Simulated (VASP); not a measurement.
HfCo:

```
Hf Co
1.0
     1.58300   -4.69880    0.00000
     1.58300    4.69880    0.00000
     0.00000    0.00000    4.18000
Hf Co
2 2
Direct
  0.14052 0.85948 0.25000
  0.85948 0.14052 0.75000
  0.41517 0.58483 0.25000
  0.58483 0.41517 0.75000
```

The cell comes from a database or a generator and needn't be the stable form of this composition.

Base run:

* Program: VASP 6.6.1
* Functional: LDA
* Potentials or basis: VASP PAW LDA potentials, release 64 (Hf_pv, Co)
* Cutoff: 520 eV
* k mesh: 7 × 7 × 5
* Occupations: fermi-dirac, width 0.05 eV
* Spin: collinear spin, antiferromagnetic start
* Starting moments: [0.0, 0.0, 2.0, -2.0] μB
* Hubbard terms: Co d U = 3 eV, Hf d U = 3 eV

Its results: band gap on the k mesh none (metal or under the smearing width); pressure -2.5 GPa; net moment 0.00 μB per cell; site moments Hf -0.05, +0.05; Co -0.63, +0.63 μB; largest force 0.090 eV/Å.

The run is repeated on the same cell with these changes: hubbard terms from Co d U = 3 eV, Hf d U = 3 eV to Co d U = 5 eV, Hf d U = 5 eV. What comes out?

Band gap on the k mesh none (metal or under the smearing width); pressure 7.0 GPa; net moment 0.00 μB per cell; site moments Hf +0.06, -0.06; Co +1.21, -1.21 μB; largest force 0.081 eV/Å.

Caveats: the U is typed as a test and isn't derived for this compound.

Not every run made on this cell is shown here.

Cost: of two timed runs behind this (LDA+U single point; inputs of 4 atoms), the shorter took 3.2 min of wall time and the longer 3.9 min, on one MPI rank of AMD EPYC 9R45 (Zen 5). Launch command: `mpirun -np 1 vasp_std > vasp.out`. The hosts were shared, so the times are rough.
